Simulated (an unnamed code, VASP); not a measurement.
# Ta2C in VASP and in the unnamed code

The input INCAR:

```
SYSTEM = Ta2C
PREC     = Accurate       ! precision mode
ENCUT    = 520            ! plane-wave cutoff, eV
EDIFF    = 1E-6           ! SCF threshold, eV
ISMEAR   = 1              ! smearing method
SIGMA    = 0.1            ! smearing width, eV
LREAL    = .False.        ! projectors in reciprocal space
LASPH    = .True.         ! aspherical terms in the spheres
NELM     = 100            ! most SCF steps
ALGO     = Normal         ! electronic algorithm
ISIF     = 2              ! what is computed and relaxed
LWAVE    = .False.        ! write WAVECAR
LCHARG   = .True.         ! write CHGCAR
GGA      = RP             ! functional
IVDW     = 12             ! dispersion correction
LELF     = .True.         ! ELF
LVHAR    = .True.       
NBANDS   = 20             ! bands
```

File KPOINTS:

```
regular mesh
0
Gamma
  8 8 4
  0 0 0
```

Contents of POSCAR:

```
Ta2C
1.0
    3.1059000000      0.0000000000      0.0000000000
   -1.5529500000      2.6897883016      0.0000000000
    0.0000000000      0.0000000000      4.9464000000
Ta C
2 1
Direct
    0.6469290000      0.3208830000      0.7592350000
    0.2694490000      0.6470350000      0.2498570000
   -0.0109270000     -0.0211050000     -0.0157800000
```

File input.yaml:

```yaml
crystal:
  lattice:
    - [3.1059, 0.0, 0.0]
    - [-1.55295, 2.6897883016, 0.0]
    - [0.0, 0.0, 4.9464]
  atoms:
    - { symbol: Ta, position: [0.646929, 0.320883, 0.759235] }
    - { symbol: Ta, position: [0.269449, 0.647035, 0.249857] }
    - { symbol: C, position: [-0.010927, -0.021105, -0.01578] }
hamiltonian:
  xc: rpbe
  pseudopotentials: { kind: paw, core: small }
  dispersion: d3bj
kpoints:
  mp_grid: { grid: [8, 8, 4] }
  band_path:
    path:
      - [[0.0, 0.0, 0.0], [0.5, 0.0, 0.0], [0.3333333333, 0.3333333333, 0.0], [0.0, 0.0, 0.0], [0.0, 0.0, 0.5], [0.5, 0.0, 0.5], [0.3333333333, 0.3333333333, 0.5], [0.0, 0.0, 0.5]]
      - [[0.5, 0.0, 0.5], [0.5, 0.0, 0.0]]
      - [[0.3333333333, 0.3333333333, 0.0], [0.3333333333, 0.3333333333, 0.5]]
    npoints: 14
scf:
  occupations: { method: methfessel_paxton, width: 0.1 }
  n_extra_bands: 7
output:
  forces: true
  stress: true
  eigenvalues: true
  fatbands: true
  write_density: true
  write_potential: true
  elf: true
  volumetric_format: npy
```

Change from the starting cell: atoms moved at random, drawn with an rms of 0.15 Å.

Alike in both runs: functional RPBE; dispersion D3(BJ); k mesh 8 × 8 × 4; occupations methfessel-paxton of order 1, width 0.1 eV; no spin polarisation.

|  | VASP | unnamed code |
| --- | --- | --- |
| version | VASP 6.6.1 | unnamed code |
| potentials or method | VASP PAW PBE potentials, release 64 (Ta_pv, C) | unnamed-code PAW |
| plane-wave cutoff (eV) | 520 | 420 |
| valence electrons in the cell | 26 | 30 |
| task | single point | band structure |

```csv
,VASP,unnamed code,unnamed code less VASP
gap on the k mesh at the Fermi level (eV),none,none,-
rms of the force components (eV/Å),1.354,1.341,-0.0131
dispersion energy (meV/atom),-3384.6,-3384.8,-0.15
```

Atom by atom the forces differ by 0.018 eV/Å (rms over components). A gap of «none» marks a metal or a gap that the smearing closes. The two sets of potentials don't hold the same shells in valence.

Caveats: the PAW data sets were made with another functional, which shifts forces and pressure a little (VASP); spin-orbit coupling is left out, which moves the levels of the heavy elements (unnamed code); the PAW data sets come from PBE, with cores solved anew for the run's functional, which leaves a small shift of forces and pressure (unnamed code). Spin-orbit coupling is left out, which matters for the levels of Ta.

Cost of the runs:

|  | VASP | unnamed code |
| --- | --- | --- |
| wall time | not given | 8.6 s |
| run on | 1 core | 2 threads |
| processor | Intel Xeon Platinum 8259CL (Skylake/Cascade Lake) | Arm Neoverse V2 |
| launch command | `mpirun -np 1 vasp_std > vasp.out` | `dft run input.yaml --threads 2 --pin off --max-ram 5120MiB --backend cpu --events-out ev --progress --plain --runs-dir out` |

Each time is that of a single run on a shared host, so it is rough. A run may also have computed things that aren't shown. The unnamed code was a development build. These times show the scale of the cost.
